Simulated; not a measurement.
One run on MnRh (Pm-3m): Mn2 tilted by 20° from z and held

Theory: DFT, PBE, PAW with the program's default frozen-core files, scalar-relativistic.

Command: `dft run input.yaml --threads 2 --pin off --max-ram 6144MiB --backend cpu --events-out ev --progress --plain --runs-dir out`

```yaml
crystal:
  lattice:
    - [0.0, 3.044, 3.044]
    - [3.044, 0.0, 0.0]
    - [0.0, 3.044, -3.044]
  atoms:
    - { symbol: Mn, position: [0.0, 0.0, 0.0], spin: 3.5, spin_axis: [0.0, 0.0, 1.0] }
    - { symbol: Mn, position: [0.5, 0.0, 0.5], spin: 3.5, spin_axis: [0.34202014, 0.0, 0.93969262] }
    - { symbol: Rh, position: [0.5, 0.5, 0.0], spin: 0.5, spin_axis: [0.0, 0.0, 1.0] }
    - { symbol: Rh, position: [0.0, 0.5, 0.5], spin: 0.5, spin_axis: [0.0, 0.0, 1.0] }
magnetization:
  noncollinear: true
  spin_locking: { lock_directions: true }
kpoints:
  mp_grid: { grid: [8, 12, 8] }
scf:
  occupations: { method: fermi_dirac, width: 0.05 }
  max_iter: 150
  lower_state_search: "off"
hamiltonian:
  xc: pbe
  pseudopotentials: { kind: paw }
output:
  eigenvalues: false
```

The program prints:

```
settings of this run that can trade accuracy for cost: output.eigenvalues: false. Do not mix this run's numbers with those of runs without the same settings; the input reference describes each key
Engine: dft
Pseudopotentials: kind: paw
Pseudopotential: Mn, paw, valence charge 15, recommended cutoff 420 eV (normal), Mn.paw
Pseudopotential: Rh, paw, valence charge 17, recommended cutoff 420 eV (normal), Rh.paw
Functional definition: PBE
  parameter kappa = 0.804
  parameter beta = 0.06672455060314922
  exchange = pbe_x(kappa = kappa, mu = beta*pi^2/3)
  correlation = pbe_c(beta = beta)
Crystal: 4 atoms, lattice volume = 56.411 Å³
Basis set: ecut = 420 eV, 1067 PW (Γ)
Bands: 78, of which v1, the nominal top of the filled ones, is band 64 counted from 1 (63 counted from 0)
Symmetry: 16 space group operations + 16 with time reversal
Moments: of one size on atoms that these operations exchange, one fixing the others by the rotation that the starting moments gave each, and all in one plane where the starting moments lie in one or along one axis (crystal.symmetry.detect: false holds none)
k-points: 105 of 768
Non-local potential: Mn, projectors of the file, l = 0: 3, l = 1: 2, l = 2: 3, l = 3: 1
Non-local potential: Rh, projectors of the file, l = 0: 3, l = 1: 2, l = 2: 2, l = 3: 1
PAW form: soft (Blöchl's): semilocal exchange-correlation on the pseudo side does not see the compensation charge
PAW one-centre angular grid: Mn, 590 points (default); XC on 64 Gauss nodes
PAW one-centre angular grid: Rh, 590 points (default); XC on 64 Gauss nodes
Initial density: superposition of atomic densities (chi_scale 0.1, normalization cell)
Starting moments: Σ|m| = 8 μB on 4 of 4 sites
Initial wavefunctions: pseudopotential atomic-orbital guess
Functional: x = pbe(κ = 0.804, μ = 0.2195149727645171), c = pbe(β = 0.06672455060314922)
SCF iter   1: F=-20575.990642 eV  HF=-20606.334163 eV  |F-HF|=3.03e1  |Δ(HF+E_count)|=         —  Δρ=2.04e-1  dr2=3.38e1  dr2_m=4.04e-1  ethr=3.10e-3  |M|=6.89e0 ∫|m|=7.00e0 μB  |m|>n=0.0e0 m-floor=0.0e0 τ_xc=1.2e-2 mc-row=0.0e0  β_m=0.30  ⟨swp⟩=4.2  Hψ=23474  notcnv=0
preconditioner: auto → Kerker (q_TF=auto, 2.786 Å⁻¹)  [metal: Δε(μ)=0.001 eV  Ē_g=4.279 eV  σ=0.050 eV  W_gap=0.01  n_scr=18 (ndim 8)  ℏωp=28.0 eV  f_vac=0.000  D(μ)=5.58/eV (n_scr^D=68)]
spin=Noncollinear: Kerker preconditioning applied to the charge; magnetization (m_x, m_y, m_z) channels mix plain (no charge-response kernel on spin).
SCF iter   2: F=-20599.016661 eV  HF=-20604.439475 eV  |F-HF|=5.42e0  |Δ(HF+E_count)|=    1.89e0  Δρ=1.09e-1  dr2=6.16e0  dr2_m=1.66e-1  ethr=3.10e-3  |M|=7.76e0 ∫|m|=7.91e0 μB  |m|>n=0.0e0 m-floor=0.0e0 τ_xc=2.5e-2 mc-row=0.0e0  β_m=0.27  ⟨swp⟩=3.0  Hψ=17004  notcnv=0  defer=90
SCF iter   3: F=-20603.765654 eV  HF=-20603.903662 eV  |F-HF|=1.38e-1  |Δ(HF+E_count)|=   5.36e-1  Δρ=3.51e-2  dr2=5.52e-1  dr2_m=1.65e-1  ethr=3.10e-3  |M|=7.91e0 ∫|m|=8.06e0 μB  |m|>n=0.0e0 m-floor=0.0e0 τ_xc=2.5e-2 mc-row=0.0e0  β_m=0.44  ⟨swp⟩=2.6  Hψ=12401  notcnv=0  defer=189
SCF iter   4: F=-20604.087143 eV  HF=-20604.050907 eV  |F-HF|=3.62e-2  |Δ(HF+E_count)|=   1.47e-1  Δρ=1.93e-2  dr2=2.97e-2  dr2_m=5.75e-2  ethr=8.63e-4  |M|=8.05e0 ∫|m|=8.26e0 μB  |m|>n=0.0e0 m-floor=0.0e0 τ_xc=2.9e-2 mc-row=0.0e0  β_m=0.56  ⟨swp⟩=2.3  Hψ=13207  notcnv=0  defer=208
SCF iter   5: F=-20604.078076 eV  HF=-20604.108851 eV  |F-HF|=3.08e-2  |Δ(HF+E_count)|=   5.79e-2  Δρ=1.36e-2  dr2=4.81e-2  dr2_m=4.14e-2  ethr=4.64e-5  |M|=8.10e0 ∫|m|=8.31e0 μB  |m|>n=0.0e0 m-floor=0.0e0 τ_xc=3.2e-2 mc-row=0.0e0  β_m=0.46  ⟨swp⟩=2.3  Hψ=16609  notcnv=0  defer=213
SCF iter   6: F=-20604.093432 eV  HF=-20604.105850 eV  |F-HF|=1.24e-2  |Δ(HF+E_count)|=   3.00e-3  Δρ=5.75e-3  dr2=1.69e-2  dr2_m=5.22e-3  ethr=4.64e-5  |M|=8.07e0 ∫|m|=8.32e0 μB  |m|>n=0.0e0 m-floor=0.0e0 τ_xc=3.3e-2 mc-row=0.0e0  β_m=0.44  ⟨swp⟩=2.2  Hψ=11904  notcnv=0  defer=212
SCF iter   7: F=-20604.106406 eV  HF=-20604.107433 eV  |F-HF|=1.03e-3  |Δ(HF+E_count)|=   1.58e-3  Δρ=2.88e-3  dr2=1.75e-3  dr2_m=1.22e-3  ethr=2.64e-5  |M|=8.08e0 ∫|m|=8.34e0 μB  |m|>n=0.0e0 m-floor=0.0e0 τ_xc=3.4e-2 mc-row=0.0e0  β_m=0.53  ⟨swp⟩=2.1  Hψ=11040  notcnv=0  defer=212
SCF iter   8: F=-20604.107248 eV  HF=-20604.107858 eV  |F-HF|=6.09e-4  |Δ(HF+E_count)|=   4.24e-4  Δρ=2.09e-3  dr2=9.52e-4  dr2_m=6.56e-4  ethr=2.74e-6  |M|=8.08e0 ∫|m|=8.34e0 μB  |m|>n=0.0e0 m-floor=0.0e0 τ_xc=3.4e-2 mc-row=0.0e0  β_m=0.55  ⟨swp⟩=2.0  Hψ=12241  notcnv=0  defer=214
SCF iter   9: F=-20604.108038 eV  HF=-20604.108033 eV  |F-HF|=4.78e-6  |Δ(HF+E_count)|=   1.75e-4  Δρ=4.85e-4  dr2=1.96e-5  dr2_m=3.45e-5  ethr=1.49e-6  |M|=8.08e0 ∫|m|=8.35e0 μB  |m|>n=0.0e0 m-floor=0.0e0 τ_xc=3.4e-2 mc-row=0.0e0  β_m=0.57  ⟨swp⟩=2.0  Hψ=10471  notcnv=0  defer=214
SCF iter  10: F=-20604.107968 eV  HF=-20604.107974 eV  |F-HF|=5.58e-6  |Δ(HF+E_count)|=   5.91e-5  Δρ=1.42e-4  dr2=1.06e-5  dr2_m=1.35e-6  ethr=3.06e-8  |M|=8.08e0 ∫|m|=8.35e0 μB  |m|>n=0.0e0 m-floor=0.0e0 τ_xc=3.4e-2 mc-row=0.0e0  β_m=0.69  ⟨swp⟩=2.0  Hψ=11497  notcnv=0  defer=214
SCF iter  11: F=-20604.108008 eV  HF=-20604.108012 eV  |F-HF|=4.11e-6  |Δ(HF+E_count)|=   3.84e-5  Δρ=9.86e-5  dr2=5.90e-6  dr2_m=1.42e-6  ethr=1.66e-8  |M|=8.08e0 ∫|m|=8.35e0 μB  |m|>n=0.0e0 m-floor=0.0e0 τ_xc=3.4e-2 mc-row=0.0e0  β_m=0.70  ⟨swp⟩=1.1  Hψ=8000  notcnv=0  defer=214
SCF iter  12: F=-20604.107993 eV  HF=-20604.107994 eV  |F-HF|=9.10e-7  |Δ(HF+E_count)|=   1.86e-5  Δρ=8.97e-5  dr2=1.33e-6  dr2_m=1.19e-6  ethr=9.22e-9  |M|=8.08e0 ∫|m|=8.35e0 μB  |m|>n=0.0e0 m-floor=0.0e0 τ_xc=3.4e-2 mc-row=0.0e0  β_m=0.56  ⟨swp⟩=1.3  Hψ=8078  notcnv=0  defer=214
SCF iter  13: F=-20604.107986 eV  HF=-20604.107986 eV  |F-HF|=2.36e-7  |Δ(HF+E_count)|=   7.60e-6  Δρ=4.10e-5  dr2=3.73e-7  dr2_m=2.26e-7  ethr=2.08e-9  |M|=8.08e0 ∫|m|=8.35e0 μB  |m|>n=0.0e0 m-floor=0.0e0 τ_xc=3.4e-2 mc-row=0.0e0  β_m=0.47  ⟨swp⟩=2.0  Hψ=11243  notcnv=0  defer=214
SCF iter  14: F=-20604.107991 eV  HF=-20604.107991 eV  |F-HF|=2.57e-9  |Δ(HF+E_count)|=   4.62e-6  Δρ=1.26e-5  dr2=3.07e-8  dr2_m=2.33e-8  ethr=1.56e-10  |M|=8.08e0 ∫|m|=8.35e0 μB  |m|>n=0.0e0 m-floor=0.0e0 τ_xc=3.4e-2 mc-row=0.0e0  ⟨swp⟩=1.3  Hψ=18666  notcnv=0
Constraint outer step 1 at iter 14: max|Δm| = 1.92e-2 μB  λ_eff = 1.000 eV/μB²  [c0 t9: gradient δμ = +3.847e-2 eV/μB]
Mixer restart at iter 14: flushing history
SCF iter  15: F=-20604.110093 eV  HF=-20604.109470 eV  |F-HF|=6.23e-4  |Δ(HF+E_count)|=         —  Δρ=4.01e-3  dr2=6.30e-5  dr2_m=2.09e-3  ethr=4.79e-11  |M|=8.08e0 ∫|m|=8.36e0 μB  |m|>n=0.0e0 m-floor=0.0e0 τ_xc=3.8e-2 mc-row=0.0e0  β_m=0.47  ⟨swp⟩=5.0  Hψ=26967  notcnv=0  defer=212
SCF iter  16: F=-20604.106336 eV  HF=-20604.106481 eV  |F-HF|=1.45e-4  |Δ(HF+E_count)|=   2.99e-3  Δρ=8.68e-4  dr2=1.75e-4  dr2_m=1.01e-4  ethr=9.85e-8  |M|=8.08e0 ∫|m|=8.35e0 μB  |m|>n=0.0e0 m-floor=0.0e0 τ_xc=3.5e-2 mc-row=0.0e0  β_m=0.43  ⟨swp⟩=3.5  Hψ=15393  notcnv=0  defer=212
SCF iter  17: F=-20604.106545 eV  HF=-20604.106614 eV  |F-HF|=6.84e-5  |Δ(HF+E_count)|=   1.33e-4  Δρ=3.33e-4  dr2=7.02e-5  dr2_m=7.24e-6  ethr=9.85e-8  |M|=8.08e0 ∫|m|=8.35e0 μB  |m|>n=0.0e0 m-floor=0.0e0 τ_xc=3.5e-2 mc-row=0.0e0  β_m=0.34  ⟨swp⟩=2.0  Hψ=13791  notcnv=0  defer=212
SCF iter  18: F=-20604.106655 eV  HF=-20604.106658 eV  |F-HF|=3.07e-6  |Δ(HF+E_count)|=   4.42e-5  Δρ=8.14e-5  dr2=3.35e-6  dr2_m=9.33e-7  ethr=9.85e-8  |M|=8.08e0 ∫|m|=8.35e0 μB  |m|>n=0.0e0 m-floor=0.0e0 τ_xc=3.6e-2 mc-row=0.0e0  β_m=0.35  ⟨swp⟩=1.3  Hψ=8071  notcnv=0  defer=212
SCF iter  19: F=-20604.106672 eV  HF=-20604.106672 eV  |F-HF|=8.21e-9  |Δ(HF+E_count)|=   1.44e-5  Δρ=3.57e-5  dr2=1.30e-7  dr2_m=1.72e-7  ethr=5.23e-9  |M|=8.08e0 ∫|m|=8.35e0 μB  |m|>n=0.0e0 m-floor=0.0e0 τ_xc=3.6e-2 mc-row=0.0e0  β_m=0.48  ⟨swp⟩=1.7  Hψ=8598  notcnv=0  defer=212
SCF iter  20: F=-20604.106670 eV  HF=-20604.106670 eV  |F-HF|=4.67e-9  |Δ(HF+E_count)|=   1.98e-6  Δρ=5.86e-6  dr2=8.84e-9  dr2_m=4.84e-9  ethr=1.56e-10  |M|=8.08e0 ∫|m|=8.35e0 μB  |m|>n=0.0e0 m-floor=0.0e0 τ_xc=3.6e-2 mc-row=0.0e0  ⟨swp⟩=2.6  Hψ=15912  notcnv=0
SCF 1 converged in 20 iterations: F = -20604.106670 eV  dr2 = 8.84e-9
  greatest PAW one-centre occupation: 1.000 electrons in one spin orbital (limit 2), on the Mn atom at site 1 (counted from 0), in its partial waves of l = 0
SCF converged after 20 iterations
Stability not checked: this state was not tested for a lower state beside it, because a magnetisation constraint still acts at the end of the SCF (magnetization_constraint; see scf.lower_state_search)
Magnetization: |M| = 8.0786 μB,  M = (+1.2457, +0.0000, +7.9820) μB
Absolute magnetization: 8.3504 μB (∫|m|, with the PAW one-centre terms)
  site 0: m = (-0.0007, +0.0000, +3.4801) μB, |m| = 3.4801 μB  (R = 1.09 Å)
  site 1: m = (+1.1900, +0.0000, +3.2715) μB, |m| = 3.4812 μB  (R = 1.09 Å)
  site 2: m = (+0.0041, -0.0000, +0.5265) μB, |m| = 0.5266 μB  (R = 1.09 Å)
  site 3: m = (+0.0041, -0.0000, +0.5265) μB, |m| = 0.5266 μB  (R = 1.09 Å)
--- Magnetisation constraints (ε_frz = 1.0e-4 eV) ---
  site  kind           target                            achieved (μB)             |Δ|max (μB)  g (eV/μB)                     λ_eff  esc  ok   flags
  0     per_site_axis  ê (+0.000, +0.000, +1.000) ≥0.00  (-0.001, -0.000, +3.480)  6.60e-4      (-9.3e-3, -2.2e-44, +0.0e0)   1.000  0    yes
  1     per_site_axis  ê (+0.342, +0.000, +0.940) ≥0.00  (+1.190, +0.000, +3.272)  6.04e-4      (-4.6e-3, +2.2e-44, +1.7e-3)  1.000  0    yes
  2     per_site_axis  ê (+0.000, +0.000, +1.000) ≥0.00  (+0.004, -0.000, +0.527)  4.13e-3      (+4.7e-2, -1.1e-44, +0.0e0)   1.000  0    yes
  3     per_site_axis  ê (+0.000, +0.000, +1.000) ≥0.00  (+0.004, -0.000, +0.527)  4.13e-3      (+4.7e-2, -1.1e-44, +0.0e0)   1.000  0    yes
Free energy (F): -20604.106670 eV
Harris-Foulkes:  -20604.106670 eV  (|F-HF|=4.67e-9)
Internal energy: -20604.082644 eV  (E = F + TS)
E sigma→0 (E₀):  -20604.094657 eV
Entropy (-TS):   -0.024027 eV (-6.007 meV/atom)
Fermi energy:    18.345112 eV
--- Per-component energies (eV) ---
  E_band       = -665.886815
  E_kinetic    = 1748.421433
  E_local      = -6921.341821  (includes V_loc(G=0)·N_el)
  E_nonlocal   = 1202.066801
  E_hartree    = 2647.909265
  E_xc         = -668.945029
  E_vxc        = -845.081565  (∫ρ·V_xc dr)
  E_paw        = -9778.654680  (= ΣΔE_a)
  E_vpaw       = -1145.771264  (= ΣTr[D̂ρ^β])
  E_aug_tail   = 0.001721  (compensation charges beyond the density's cutoff)
  E_constr_dc  = 0.000396  (∫m·b dr)
  E_ewald      = -8833.540332
  E_smearing   = -0.024027  (= −TS)
  E_closure    = -0.000001  (closes the sum)
  E_penalty    = 0.000361  (constraint; not in F)
  Σ components = -20604.106670   (vs F -20604.106670, Δ=0.00e0)
settings of this run that can trade accuracy for cost: output.eigenvalues: false. Do not mix this run's numbers with those of runs without the same settings; the input reference describes each key
```

Site moments (μB): Mn1 (0.00, 0.00, 3.48); Mn2 (1.19, 0.00, 3.27); Rh3 (0.00, 0.00, 0.53); Rh4 (0.00, 0.00, 0.53). Cell moment 8.08 μB.

The runs typed with the search for lower states off end where their start leads. None of this fixes the real material's magnetic order: only patterns that fit the cell were computed, at zero temperature, with a functional that can overstate moments.

It took 120 s on 2 threads of Arm Neoverse V1 (shared host), peak memory 0.92 GiB.
